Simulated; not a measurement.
# Notes on ZrGe₂

```xyz
6
Lattice="3.8492 0.0000 0.0000 1.9246 -7.6059 0.0000 0.0000 0.0000 -3.8201" Properties=species:S:1:pos:R:3 pbc="T T T"
Ge    3.8492   -3.8030   -2.8650
Ge    1.9246   -3.8030   -0.9550
Zr    1.9246   -5.9934   -2.8650
Zr    3.8492   -1.6125   -0.9550
Ge    1.9246   -0.8975   -2.8650
Ge    3.8492   -6.7084   -0.9550
```

Method: PBE, no spin polarisation; PAW, plane waves to 420 eV, 8×8×8 Γ-centred mesh, fermi-dirac occupations (width 0.1 eV), atoms fixed.

Metal or insulator?

It is a metal, with about 1.1 states/eV a cell as the mean within 0.25 eV of the Fermi level, mostly Zr d (54 %) and Ge p (31 %).

What does the stress say?

The pressure is -0.8 GPa (compression positive), so with the atoms held at these fractions the cell would first shrink.

Which atom feels the largest force, and which way?

The largest is on Zr3 (and as large on other atoms): 0.16 eV/Å, components (0.00, -0.16, 0.00). It makes 75° with the line to a nearest neighbour, Ge6 at 2.80 Å.

Which element gives electrons and which takes them?

Bader charges in e: Zr +1.34, Ge -0.82 to -0.52. In the mean Zr gives up most and Ge takes most.

Origin: a database entry at a rescaled volume.

Timing: the run behind this (6 atoms in its input) took 2.2 min of wall time on one thread (processor not recorded). The program was a development build.
